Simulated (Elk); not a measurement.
# Deep levels in CrNi

```
Cr Ni
1.0
     1.24449    0.71851    4.14780
    -1.24449    0.71851    4.14780
     0.00000   -1.43702    4.14780
Cr Ni
1 1
Direct
  0.00000 0.00000 0.00000
  0.50000 0.50000 0.50000
```

Atoms are numbered in the order listed.

The cell is the one relaxed in the Materials Project (mp-1226232), not relaxed further here; entries there can be hypothetical.

Spin polarisation is left out, and whether a magnetic state lies lower isn't shown here.

Method: DFT, PBE, all-electron APW+lo, Dirac cores, scalar-relativistic bands (Elk 11.2.3 with local patches).

Sampling and basis: a Γ-centred 15×15×15 k mesh, Fermi–Dirac smearing of 0.0816 eV, R·Kmax = 8 on the mean sphere radius, lmax = 10, no spin polarisation; no run of a second program bears this one out, and levels, gaps and moments can depend on Elk's basis and start.

Levels are Kohn–Sham eigenvalues in eV below the Fermi level. Cores are solved by the Dirac equation on point nuclei, without Breit or QED terms; the bands are scalar-relativistic. These are initial-state values: measured binding energies are usually larger (except deep s levels of the heaviest atoms), while splittings and shifts carry over better.

Cr1 (sphere radius 2.16 bohr, 22.32 e inside): 1s 5877.5, 2s 665.39, 2p1/2 564.65, 2p3/2 556.01
Ni2 (sphere radius 2.16 bohr, 26.83 e inside): 1s 8202.8, 2s 973.98, 2p1/2 848.59, 2p3/2 831.11, 3s 103.45

Problem. What are the spin–orbit splittings of the core shells of Cr1?

Solution. 2p 8.6 eV.

Shifts from these values (positive: deeper below the Fermi level) under changes of the run:

```json
{"change": "volume scaled by 1.02", "Cr1 1s (eV)": "+0.03", "Cr1 2p3/2 (eV)": "+0.03", "Ni2 1s (eV)": "-0.03", "Ni2 3s (eV)": "-0.04"}
{"change": "volume scaled by 0.98", "Cr1 1s (eV)": "-0.03", "Cr1 2p3/2 (eV)": "-0.03", "Ni2 1s (eV)": "+0.03", "Ni2 3s (eV)": "+0.05"}
```

Run times: 3 timed runs behind this (inputs of 2 atoms) took 3.7 to 4.9 min of wall time each, on one thread of Arm Neoverse N1 (where recorded). Launch command of the longest: `OMP_NUM_THREADS=1 elk`. Some hosts were shared with other jobs.
